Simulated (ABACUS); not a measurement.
**NbC (Niobocarbide) under changes of volume**

One of the cells (11.158 Å³/atom); the others are scaled copies at fixed shape and fractional positions:

```
Nb C
1.0
     0.00000    2.23455    2.23455
     2.23455    0.00000    2.23455
     2.23455    2.23455    0.00000
Nb C
1 1
Cartesian
  0.0000 0.0000 0.0000
  2.2346 2.2346 2.2346
```

```yaml
Program: ABACUS 3.10.1
Functional: PBEsol
Potentials_or_basis: PseudoDojo NC SR 0.4.1 PBEsol standard
Cutoff: 1116 eV
Density_cutoff: 4463 eV
Basis: plane waves
k_mesh: 10 × 10 × 10
Occupations: fermi-dirac, width 0.05 eV
Spin: no spin polarisation
```

```csv
volume (Å³/atom),energy over the lowest point (meV/atom),pressure (GPa)
10.488,27.84,17.7
10.711,8.67,9.8
10.934,0.00,2.6
11.158,0.77,-3.8
11.381,?,?
11.604,26.94,-14.8
11.827,50.72,-19.5
```

Task: What does the run at 11.381 Å³/atom give?

Result: Energy over the lowest point 10.03 meV/atom; pressure -9.5 GPa.

Worked out: A Birch-Murnaghan fit of order 3 (a polynomial in V^(-2/3)) to the other rows has its minimum at 11.03 Å³/atom with B0 = V·E''(V) = 320 GPa and B' = 4.2. It gives 10.04 meV/atom at 11.381 Å³/atom, against the run's 10.03, and -dE/dV = -9.5 GPa, against -9.5.

Energies are extrapolated to zero smearing.

Time and hardware: 7 timed runs behind this (PBEsol equation of state; inputs of 2 atoms) took 4.7 to 5 s of wall time each (median 4.7 s), on 4 MPI ranks of Intel Xeon 6975P-C (Granite Rapids). Launch command: `OMP_NUM_THREADS=1 mpirun -np 4 abacus > log`. The hosts were shared with other jobs.
